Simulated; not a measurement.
MgAu: energy above lowest point against volume scale

Results calculated with an electronic-structure code, not measured. Free energy against uniform scaling of the volume at fixed shape and fractions; periodic cell, basis, potentials, k mesh and filling as listed.

The cell before it is scaled or strained (space group Pm-3m, No. 221):
```
cell vectors (Å)
   3.2590     0.0000     0.0000
   0.0000     3.2590     0.0000
   0.0000     0.0000     3.2590
atoms (fractions of the cell vectors)
Mg  0.50000  0.50000  0.50000
Au  0.00000  0.00000  0.00000
```

Settings of every row: functional PBE; dispersion D3(BJ)+ATM; potentials PAW; wave cutoff 500 eV; density cutoff 2000 eV; k mesh 9x9x9; k shift 0x0x0; occupations cold; smearing width 0.1 eV; spin none.

Limits: coarse k mesh, up to 40 meV an atom off; no spin-orbit coupling, which can matter with elements this heavy.

```
row  volume scale  V (Å³/atom)  energy above lowest point (meV/atom)
  1          0.92       15.922                                  38.7
  2        0.9467       16.385                                  16.4
  3        0.9733       16.845                                     ?
  4             1       17.307                                     0
  5        1.0267       17.769                                     3
  6        1.0533        18.23                                  12.1
  7          1.08       18.692                                  26.4
```

Question: what energy above lowest point should row 3 give?

Worked fit of energy above lowest point. Take u = (V_r/V)^(2/3) − 1 with V_r = 17.538 Å³ an atom, which is twice the finite (Eulerian) strain; such expansions in the strain, on which the Birch-Murnaghan equation of state is built, carry the rest volume and the bulk modulus. The shown rows have u = 0.06657, 0.04638, 0.00888, -0.00869, -0.02547, -0.04159. Least squares give energy above lowest point = 0.67 − 175.9 × u + 10864 × u² + 5377 × u³ meV/atom; a parabola predicts inner rows, each left out in turn, worse (root mean square 0.26 against 0.055 meV/atom). All shown rows lie on it to the printed digit. Its lowest point lies at u = 0.0080, or V = 17.33 Å³ an atom, and the curvature there gives the bulk modulus at fixed shape and fractions, B = (4/9)(1 + u)² E″(u)/V = 91.8 GPa. The withheld row has u = 0.02724, so the fit gives 0.67 − 175.9 × (0.02724) + 10864 × (0.02724)² + 5377 × (0.02724)³ = 4.0 meV/atom.

The calculation gave 4 meV/atom. The fit meets it to the printed digit.

Cost: 7 timed runs behind this (inputs of 2 atoms) took 1.1 to 1.5 s of wall time each (median 1.2 s), on one thread of Arm Neoverse V1. The hosts were shared, and the program was a development build.
